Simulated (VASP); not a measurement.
TaS2:

```
Ta S
1.0
     3.33852    0.00000    0.00000
    -1.66926    2.89124    0.00000
     0.00000    0.00000   12.55107
Ta S
2 4
Direct
  0.00000 0.00000 0.75000
  0.00000 0.00000 0.25000
  0.33333 0.66667 0.37347
  0.66667 0.33333 0.87347
  0.66667 0.33333 0.62653
  0.33333 0.66667 0.12653
```

The cell is a database's computed one.

```yaml
Program: VASP 6.6.1
Task: relaxation of cell and atoms
Functional: PBEsol
Dispersion: D3(BJ)
Potentials_or_basis: VASP PAW PBE potentials, release 64 (Ta_pv, S)
Cutoff: 600 eV
k_mesh: 9 × 9 × 3
Occupations: fermi-dirac, width 0.05 eV
Spin: no spin polarisation
```

At the start: pressure -5.5 GPa; volume 20.19 Å³/atom.

**Question.** How do energy, volume and symmetry change on relaxing?

**Answer.** Over 21 steps the energy falls by 55.0 meV/atom and the volume is 17.25 Å³/atom (-14.6 %); space group P6_3/mmc (No. 194, to 0.05 Å).

Step by step:
```csv
step,energy change (eV),largest force (eV/Å),pressure (GPa),volume (Å³)
1,0.0000,0.0348,-5.54,121.15
2,0.0964,1.6245,9.62,109.30
3,-0.0966,0.5995,0.00,116.06
4,-0.1376,0.2267,-0.37,114.41
5,-0.1394,0.1330,-0.47,113.99
6,-0.1808,0.1668,-0.09,112.08
7,-0.2787,0.2812,1.54,106.41
8,-0.1280,0.3417,8.60,95.25
9,-0.2840,0.5231,3.54,103.94
10,-0.2834,0.5397,4.95,101.07
11,-0.2923,0.4463,4.50,100.88
12,-0.3033,0.1709,3.21,100.28
13,-0.3100,0.1381,2.74,100.68
14,-0.3239,0.0401,1.37,101.88
15,-0.3265,0.1544,-1.14,104.31
16,-0.3293,0.0736,-0.14,103.31
17,-0.3293,0.0687,-0.08,103.24
18,-0.3295,0.0573,-0.05,103.29
19,-0.3299,0.0231,-0.01,103.42
20,-0.3297,0.0461,0.08,103.69
21,-0.3300,0.0005,0.02,103.52
```

Final structure:
```
Ta S
1.0
     3.25971    0.00000    0.00000
    -1.62985    2.82299    0.00000
     0.00000    0.00000   11.24911
Ta S
2 4
Cartesian
  0.0000 0.0000 8.4368
  0.0000 0.0000 2.8123
  0.0000 1.8820 4.3727
  1.6299 0.9410 9.9972
  1.6299 0.9410 6.8764
  0.0000 1.8820 1.2519
```

Caveat: the PAW data sets were made with another functional, which shifts forces and pressure a little.

The PBEsol+D3(BJ) cell relaxation behind this (6 atoms in its input) took 10 min on one MPI rank of Intel Xeon Platinum 8559C (Emerald Rapids). The command was `mpirun -np 1 vasp_std > vasp.out`. The host was shared with other jobs, which can slow a run.
